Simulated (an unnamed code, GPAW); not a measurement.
# YHSe with GLLB-SC from a Python script

These are simulated results from GPAW 26.7.0, not measurements. The cell began as a database structure and was relaxed with r2SCAN in plane waves (unnamed code). It may be hypothetical. All runs are without spin polarisation.

It is hexagonal, P-6m2 (No. 187); conventional cell a = 3.839 Å, c = 3.919 Å, 16.67 Å³ an atom. Y has 3 H at 2.22 Å and 6 Se at 2.96 Å; H has 3 Y at 2.22 Å and 6 Se at 2.96 Å; Se has 6 Y at 2.96 Å and 6 H at 2.96 Å.

GLLB-SC is a model potential. Its fundamental gap is the Kohn-Sham gap plus a derivative discontinuity, which the script evaluates at the band edges among the listed k points. Its total energy isn't variational and serves nothing here.

Input script:

```python
import json
from ase import Atoms
from gpaw import GPAW, PW, FermiDirac

atoms = Atoms(['Y', 'H', 'Se'],
              cell=[[3.83893, 0.0, 0.0], [-1.919465, 3.324611, -0.0], [0.0, 0.0, 3.918751]],
              scaled_positions=[[-0.0, -0.0, -0.0], [0.333333, 0.666667, 0.0], [0.666667, 0.333333, 0.5]],
              pbc=True)
calc = GPAW(mode=PW(400), xc='GLLBSC', kpts={'size': (6, 6, 4), 'gamma': True},
            occupations=FermiDirac(0.02), maxiter=100, legacy_gpaw=True, txt='gpaw.txt')
atoms.calc = calc
res = {'energy': atoms.get_potential_energy(force_consistent=True)}
res['electrons'] = calc.get_number_of_electrons()
res['k'] = calc.get_ibz_k_points().tolist()
res['levels'] = [calc.get_eigenvalues(kpt=i).tolist() for i in range(len(res['k']))]
points = [[0.0, 0.0, 0.0], [0.5, 0.0, 0.0], [0.333333, 0.333333, 0.0], [0.0, 0.0, 0.5], [0.5, 0.0, 0.5], [0.333333, 0.333333, 0.5]]
bands = calc.fixed_density(kpts=points, symmetry='off', nbands=round(res['electrons']) // 2 + 6, convergence={'bands': -2}, txt='bands.txt')
res['points'] = [bands.get_eigenvalues(kpt=i).tolist() for i in range(len(points))]
homo, lumo = bands.get_homo_lumo()
potential = calc.hamiltonian.xc.response.calculate_discontinuity_potential(homo, lumo)
res['discontinuity'] = bands.hamiltonian.xc.response.calculate_discontinuity(potential)
json.dump(res, open('results.json', 'w'))
print('free energy (eV):', round(res['energy'], 5))
```

Command: `python run.py`.

The log gpaw.txt, trimmed of paths, versions and times, then the last line on the terminal. An iter line gives the energy in eV and the logarithms of the changes of orbitals (plane waves alone) and density (c: converged):

```
___ ___ ___ _ _ _
 |   |   |_  | | | |

 | | | | | . | | | |

 |__ |  _|___|_____|  26.7.0
 |___|_|

Input parameters:
  kpts: {gamma: True,
         size: (6, 6, 4)}
  maxiter: 100
  mode: {ecut: 400.0,
         name: pw}
  occupations: {fixmagmom: False,
                name: fermi-dirac,
                width: 0.02}
  xc: GLLBSC

System changes: positions, numbers, cell, pbc, initial_charges, initial_magmoms

Initialize ...

species:
  Y:
    name:    Yttrium
    Z:       39.0
    valence: 11
    core:    28
    charge:  0.0  # [|e|]
    compensation charges:
      type: gauss
      rc: 0.40  # [Å]
      lmax: 2
    cutoffs:
      filter: 2.39  # [Å]
      core: 1.70  # [Å]
    projectors
    | kind |    occ | energy [eV] | rcut [Å] |

    |------|--------|-------------|----------|

    |   4s |  2.000 |     -47.003 |    1.328 |

    |   5s |  2.000 |      -4.028 |    1.328 |

    |   4p |  6.000 |     -27.024 |    1.318 |

    |   5p |  0.000 |      -1.279 |    1.318 |

    |   4d |  1.000 |      -2.018 |    1.286 |

    |    d |        |      25.193 |    1.286 |

    Using partial waves for Y as LCAO basis

  H:
    name:    Hydrogen
    Z:       1.0
    valence: 1
    core:    0
    charge:  0.0  # [|e|]
    compensation charges:
      type: gauss
      rc: 0.15  # [Å]
      lmax: 2
    cutoffs:
      filter: 0.85  # [Å]
      core: 0.53  # [Å]
    projectors
    | kind |    occ | energy [eV] | rcut [Å] |

    |------|--------|-------------|----------|

    |   1s |  1.000 |     -10.450 |    0.476 |

    |    s |        |      16.761 |    0.476 |

    |    p |        |       0.000 |    0.476 |

    Using partial waves for H as LCAO basis

  Se:
    name:    Selenium
    Z:       34.0
    valence: 6
    core:    28
    charge:  0.0  # [|e|]
    compensation charges:
      type: gauss
      rc: 0.27  # [Å]
      lmax: 2
    cutoffs:
      filter: 1.77  # [Å]
      core: 2.61  # [Å]
    projectors
    | kind |    occ | energy [eV] | rcut [Å] |

    |------|--------|-------------|----------|

    |   4s |  2.000 |     -19.929 |    0.847 |

    |   4p |  4.000 |      -9.440 |    1.005 |

    |    s |        |       7.282 |    0.847 |

    |    p |        |      17.771 |    1.005 |

    |    d |        |       0.000 |    0.847 |

    Using partial waves for Se as LCAO basis

Reference energy: -158106.829310  # eV

Spin-paired calculation

Convergence criteria:
 Maximum [total energy] change in last 3 cyles: 0.0005 eV / valence electron
 Maximum integral of absolute [dens]ity change: 0.0001 electrons / valence electron
 Maximum integral of absolute [eigenst]ate change: 4e-08 eV^2 / valence electron
 Maximum number of scf [iter]ations: 100
 (Square brackets indicate name in SCF output, whereas a 'c' in
 the SCF output indicates the quantity has converged.)

Symmetries present (total): 2

  ( 1  0  0)  ( 1  0  0)
  ( 0  1  0)  ( 0  1  0)
  ( 0  0  1)  ( 0  0 -1)

144 k-points: 6 x 6 x 4 Monkhorst-Pack grid + [1/12,1/12,1/8]
60 k-points in the irreducible part of the Brillouin zone
       k-points in crystal coordinates                weights
   0:     0.00000000    0.00000000    0.00000000          1/144
   1:     0.00000000    0.00000000    0.25000000          2/144
   2:     0.00000000    0.00000000    0.50000000          1/144
   3:     0.00000000    0.16666667    0.00000000          2/144
   4:     0.00000000    0.16666667    0.25000000          4/144
   5:     0.00000000    0.16666667    0.50000000          2/144
   6:     0.00000000    0.33333333    0.00000000          2/144
   7:     0.00000000    0.33333333    0.25000000          4/144
   8:     0.00000000    0.33333333    0.50000000          2/144
   9:     0.00000000    0.50000000    0.00000000          1/144
          ...
  59:     0.50000000    0.50000000    0.50000000          1/144

Wave functions: Plane wave expansion
  Cutoff energy: 400.000 eV
  Number of coefficients (min, max): 900, 937
  Pulay-stress correction: 0.000000 eV/Ang^3 (de/decut=0.000000)
  Using FFTW library
  ScaLapack parameters: grid=1x1, blocksize=None
  Wavefunction extrapolation:
    Improved wavefunction reuse through dual PAW basis

Occupation numbers: Fermi-Dirac:
  width: 0.0200  # eV

Eigensolver
   Davidson(niter=2)

Densities:
  Coarse grid: 18*18*20 grid
  Fine grid: 36*36*40 grid
  Total Charge: 0.000000

Density mixing:
  Method: separate
  Backend: msr1
  Linear mixing parameter: 0.05
  old densities: 10
  Width of damping distribution: 1.1
  Damping of long wavelength oscillations: 20

Hamiltonian:
  XC and Coulomb potentials evaluated on a 36*36*40 grid
  Using the GLLBSC Exchange-Correlation functional
  External potential:
    NoExternalPotential

XC parameters: GLLBSC functional being used consists of
  -----------------------------------------------------------------------
  | Weight | Module     | Description                                   |

  -----------------------------------------------------------------------
  |  1.000 | SCREENING  | GGA_X_PBE_SOL with 2 nearest neighbor stencil |

  |  1.000 | RESPONSE   | eps=0.0500 eV                                 |

  |  1.000 | XC         | GGA_C_PBE_SOL with 2 nearest neighbor stencil |

  -----------------------------------------------------------------------

Total number of cores used: 1

Number of atoms: 3
Number of atomic orbitals: 18
Number of bands in calculation: 15
Number of valence electrons: 18
Bands to converge: occupied

... initialized

Initializing position-dependent things.

Density initialized from atomic densities
Creating initial wave functions:
  15 bands from LCAO basis set
Positions:
   0 Y      0.000000    0.000000    0.000000    ( 0.0000,  0.0000,  0.0000)
   1 H     -0.000002    2.216408    0.000000    ( 0.0000,  0.0000,  0.0000)
   2 Se     1.919467    1.108203    1.959375    ( 0.0000,  0.0000,  0.0000)

Unit cell:
           periodic     x           y           z      points  spacing
  1. axis:    yes    3.838930    0.000000    0.000000    18     0.1847
  2. axis:    yes   -1.919465    3.324611   -0.000000    18     0.1847
  3. axis:    yes    0.000000    0.000000    3.918751    20     0.1959

  Lengths:   3.838930   3.838930   3.918751
  Angles:   90.000000  90.000000 119.999999

Effective grid spacing dv^(1/3) = 0.1976

iter:   1   -19.891406
iter:   2   -18.601501   -0.63  -1.00
iter:   3   -17.921128   -1.81  -1.03
iter:   4   -17.084501   -1.61  -1.27
iter:   5   -17.057136   -2.97  -1.52
iter:   6   -16.815506   -2.69  -1.70
iter:   7   -16.778999   -3.48  -2.10
iter:   8   -16.743528   -3.48  -2.07
iter:   9   -16.708735   -3.69  -2.35
iter:  10   -16.701562   -4.62  -2.86
iter:  11   -16.697454   -5.37  -3.42
iter:  12   -16.697028c  -6.64  -3.95
iter:  13   -16.696626c  -7.52c -4.17c

Converged after 13 iterations.

Energy contributions relative to reference atoms: (reference = -158106.829310)

Kinetic:        +38.823045
Potential:      -37.530149
External:        +0.000000
XC:             -17.793573
Entropy (-ST):   -0.000000
Local:           -0.195950
SIC:             +0.000000
--------------------------
Free energy:    -16.696626
Extrapolated:   -16.696626

GLLBSC response reference energy: 6.11155 eV (from HOMO)

Showing only first 2 kpts
 Kpt  Band  Eigenvalues  Occupancy
  0     7      4.95765    2.00000
  0     8      4.95765    2.00000
  0     9      8.29181    0.00000
  0    10     10.71481    0.00000

  1     7      5.12848    2.00000
  1     8      5.60050    2.00000
  1     9      9.29380    0.00000
  1    10      9.29380    0.00000

Fermi level: 6.48411

Gap: 2.179 eV
Transition (v -> c):
  (s=0, k=2, n=8, [0.00, 0.00, 0.50]) -> (s=0, k=0, n=9, [0.00, 0.00, 0.00])
Direct/indirect transitions are different
Direct gap: 2.743 eV
Transition at: (s=0, k=2, n=8, [0.00, 0.00, 0.50])

free energy (eV): -16.69663
```

The gap in the log is over the mesh alone; results.json adds the listed points. GLLB-SC gives a gap of 3.06 eV (2.179 eV Kohn-Sham over the listed points plus 0.880 eV discontinuity). On the same cell, plane-wave PBE (unnamed code, 12×12×6 k points and the special points) gives a gap of 1.56 eV and r2SCAN a gap of 2.07 eV; on shared hosts these took about 7.6 and 18 core-seconds on the 3-atom cell. Semilocal gaps usually lie below measured ones.

Spin-orbit coupling is left out.
